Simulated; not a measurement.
## Compressing CoGe: a fit and a missing row

CoGe, P2_13, a = 4.635 Å. The structure is a Materials Project entry; whether it is the stable form wasn't checked. The program: PBE, PAW, 420 eV, Γ-centred 8×8×8 mesh on 8 atoms, Gaussian smearing 0.10 eV; no spin polarisation. Shape and atoms are relaxed at each volume; pressure is positive in compression.

| V (Å³/atom) | P (GPa) |
| --- | --- |
| 10.955 | 28.70 |
| 11.329 | 19.34 |
| 11.702 | 11.58 |
| 12.076 | ? |
| 12.449 | 0.03 |
| 12.823 | -4.06 |
| 13.196 | -7.23 |
| 13.694 | -10.36 |

Take V0 = 12.449 Å³/atom, count pressures from its P0 = 0.03 GPa, fit the third-order Birch–Murnaghan form to the other rows, and predict the missing pressure.

With the Eulerian strain f = ½[(V0/V)^(2/3) − 1] and y = (P − P0)/[3f(1 + 2f)^(5/2)], the form is the line y = B0 + 1.5 B0 (B0′ − 4) f. Rows (f, y): 0.04448, 173.6; 0.03243, 169.6; 0.02106, 164.9; -0.00977, 146.6; -0.01905, 140.0; -0.03078, 131.9. Means f = 0.006395, y = 154.43; Σ(Δf)² = 0.004634, ΣΔfΔy = 2.610; the slope is their ratio. y = 150.8 + 563.2 f GPa, so B0 = 150.8 GPa and B0′ = 4 + 2 × (563.2)/(3 × 150.8) = 6.49. At V = 12.076, f = 0.01024, y = 156.57 and P = 5.09 GPa. The run gave 5.21 GPa, so the fit is 0.12 GPa too low, within the rms miss on the fitted rows (0.17 GPa).

Wall times with 8 atoms in the input, where recorded: PBE relaxation (7 runs), 39 s to 1.7 min each; PBE cell relaxation, 97 s. They ran on 2 threads of Arm Neoverse V2. The times give a sense of scale, and aren't a controlled comparison. The hosts were shared, and the program was a development build.
